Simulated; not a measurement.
CaF$_{2}$: Co on a Ca site

Computed with DFT PBE, scalar-relativistic, plane waves, PAW. Run with 420 eV cutoff, 2×2×2 k-mesh, shifted by half a step, Gaussian smearing of 0.01 eV, collinear spin.

Host crystal, relaxed:

```
Ca F
1.0
     0.00000    2.75588    2.75588
     2.75588    0.00000    2.75588
     2.75588    2.75588    0.00000
Ca F
1 2
Direct
  0.00000 0.00000 0.00000
  0.75000 0.75000 0.75000
  0.25000 0.25000 0.25000
```

Supercell of 48 atoms, rows in host cell vectors: 1 -3 1; 1 1 1; -3 1 1. Atoms relax at the host's cell, keeping the symmetry that the supercell leaves at the site. The cell is small, so energies carry finite-size errors of tenths of an eV. The host's Kohn–Sham gap is 7.14 eV.

Defect: Co on a Ca site, charge +1.

Command:

```bash
dft run input.yaml --threads 4 --pin off --max-ram 6144MiB --backend cpu --events-out ev --progress --plain --runs-dir out
```

The input:

```yaml
crystal:
  lattice:
    - [-5.5117621006, 5.5117621006, -5.5117621006]
    - [5.5117621006, 5.5117621006, 5.5117621006]
    - [5.5117621006, -5.5117621006, -5.5117621006]
  atoms:
    - { symbol: Co, position: [0.5, 0.75, 0.75], spin: 3.0 }
    - { symbol: Ca, position: [0.2520778366, -0.0020778366, 0.75] }
    - { symbol: Ca, position: [0.7479221634, 0.75, 0.5020778366] }
    - { symbol: Ca, position: [0.0, 0.25, 0.75] }
    - { symbol: Ca, position: [0.5, -0.0020778366, 0.5020778366] }
    - { symbol: Ca, position: [0.7479221634, 0.5020778366, 0.75] }
    - { symbol: Ca, position: [0.2520778366, 0.2541556731, 0.5020778366] }
    - { symbol: Ca, position: [0.0, 0.75, 0.25] }
    - { symbol: Ca, position: [0.7479221634, -0.0020778366, 0.2458443269] }
    - { symbol: Ca, position: [0.0041556731, 0.5020778366, 0.5020778366] }
    - { symbol: Ca, position: [0.2520778366, 0.75, -0.0020778366] }
    - { symbol: Ca, position: [0.5, 0.25, 0.25] }
    - { symbol: Ca, position: [0.2520778366, 0.5020778366, 0.2541556731] }
    - { symbol: Ca, position: [-0.0041556731, -0.0020778366, -0.0020778366] }
    - { symbol: Ca, position: [0.7479221634, 0.2458443269, -0.0020778366] }
    - { symbol: Ca, position: [0.5, 0.5020778366, -0.0020778366] }
    - { symbol: F, position: [0.2607944785, 0.75, 0.75] }
    - { symbol: F, position: [-0.0007996902, -0.0014468066, 0.75] }
    - { symbol: F, position: [0.5, 0.75, 0.5107944785] }
    - { symbol: F, position: [0.7485531934, 0.2492003098, 0.75] }
    - { symbol: F, position: [0.2514468066, 0.0006471164, 0.5014468066] }
    - { symbol: F, position: [0.5, 0.5107944785, 0.75] }
    - { symbol: F, position: [0.0007996902, 0.2507996902, 0.4993528836] }
    - { symbol: F, position: [0.7485531934, 0.75, 0.2492003098] }
    - { symbol: F, position: [0.5, -0.0014468066, 0.2492003098] }
    - { symbol: F, position: [0.7506471164, 0.5014468066, 0.5014468066] }
    - { symbol: F, position: [-0.0007996902, 0.75, -0.0014468066] }
    - { symbol: F, position: [0.2493528836, 0.2507996902, 0.2507996902] }
    - { symbol: F, position: [0.0007996902, 0.4993528836, 0.2507996902] }
    - { symbol: F, position: [0.7392055215, -0.0107944785, -0.0107944785] }
    - { symbol: F, position: [0.5, 0.2492003098, -0.0014468066] }
    - { symbol: F, position: [0.2514468066, 0.5014468066, 0.0006471164] }
    - { symbol: F, position: [0.2514468066, 0.2507996902, 0.75] }
    - { symbol: F, position: [0.0007996902, 0.5014468066, 0.75] }
    - { symbol: F, position: [0.5, 0.2507996902, 0.5014468066] }
    - { symbol: F, position: [0.7392055215, 0.75, 0.75] }
    - { symbol: F, position: [0.2607944785, 0.5107944785, 0.5107944785] }
    - { symbol: F, position: [0.5, -0.0107944785, 0.75] }
    - { symbol: F, position: [0.0007996902, 0.75, 0.5014468066] }
    - { symbol: F, position: [0.7506471164, 0.2492003098, 0.2492003098] }
    - { symbol: F, position: [0.5, 0.5014468066, 0.2507996902] }
    - { symbol: F, position: [0.7485531934, -0.0014468066, 0.4993528836] }
    - { symbol: F, position: [-0.0007996902, 0.2492003098, 0.0006471164] }
    - { symbol: F, position: [0.2514468066, 0.75, 0.2507996902] }
    - { symbol: F, position: [-0.0007996902, 0.0006471164, 0.2492003098] }
    - { symbol: F, position: [0.7485531934, 0.4993528836, -0.0014468066] }
    - { symbol: F, position: [0.5, 0.75, -0.0107944785] }
    - { symbol: F, position: [0.2493528836, -0.0014468066, -0.0014468066] }
  host:
    lattice:
      - [0.0, 2.7558810503, 2.7558810503]
      - [2.7558810503, 0.0, 2.7558810503]
      - [2.7558810503, 2.7558810503, 0.0]
    atoms:
      - { symbol: Ca, position: [0.0, 0.0, 0.0] }
      - { symbol: F, position: [0.75, 0.75, 0.75] }
      - { symbol: F, position: [0.25, 0.25, 0.25] }
total_charge: 1
basis:
  ecutwfc: 420
  xc_grid: 2
kpoints:
  mp_grid: { grid: [2, 2, 2], shift: [0.5, 0.5, 0.5] }
hamiltonian:
  xc: pbe
scf:
  occupations: { method: gaussian, width: 0.01 }
output:
  forces: true
  stress: false
  eigenvalues: true
  populations: true
  charged_corrections:
    defect_position: [0.5, 0.75, 0.75]
    epsilon: [[8.7475, 0.0, 0.0], [0.0, 8.7475, 0.0], [0.0, 0.0, 8.7475]]
  write_density: true
  write_potential: true
  elf: true
  volumetric_format: npy
magnetization:
  spin_polarized: true
relax:
  adjacent_minimum: "off"
  f_tol: 0.025
  max_steps: 45
```

From the output:

```
Warning: RAYON_NUM_THREADS=4 ignored (pool sized by the plan → 4); use --threads N
Crystal: 48 atoms, lattice volume = 669.779 Å³
Basis set: ecut = 420 eV, 13067 PW (Γ), exchange–correlation on 128×128×128 points (8 copies of the dense FFT grid, shifted against one another)
Bands: 245, of which v1, the nominal top of the filled ones, is band 195 counted from 1 (194 counted from 0)
Symmetry: 48 space group operations
Space group: Im-3m (ITA 229), of the structure as read, at distance tolerance 8.7e-5 Å
k-points: 2 of 8
relax step   1: F+E_penalty+E_count = -58342.96124195 eV  Δ(F+E_penalty+E_count) = +0.000e0 eV  max|allowed force component| = 4.828e-1 eV/Å  Δτ_max = 0.0000 Å
relax step   2: F+E_penalty+E_count = -58343.45904126 eV  Δ(F+E_penalty+E_count) = -4.978e-1 eV  max|allowed force component| = 1.808e-1 eV/Å  Δτ_max = 0.0764 Å
relax step   3: F+E_penalty+E_count = -58343.48672808 eV  Δ(F+E_penalty+E_count) = -2.769e-2 eV  max|allowed force component| = 1.270e-1 eV/Å  Δτ_max = 0.0615 Å
relax step   4: F+E_penalty+E_count = -58343.51336119 eV  Δ(F+E_penalty+E_count) = -2.663e-2 eV  max|allowed force component| = 5.615e-3 eV/Å  Δτ_max = 0.0240 Å
relax step   5: F+E_penalty+E_count = -58343.51336195 eV  Δ(F+E_penalty+E_count) = -7.604e-7 eV  max|allowed force component| = 5.616e-3 eV/Å  Δτ_max = 0.0000 Å
SCF converged after 5 iterations
Free energy (F): -58343.513362 eV
E sigma→0 (E₀):  -58343.510705 eV
Fermi energy:    3.750911 eV
```

The relaxation gained 0.55 eV in 5 steps. It took 120 s on 4 threads of Arm Neoverse V2, on a shared host, peak memory 2.6 GiB.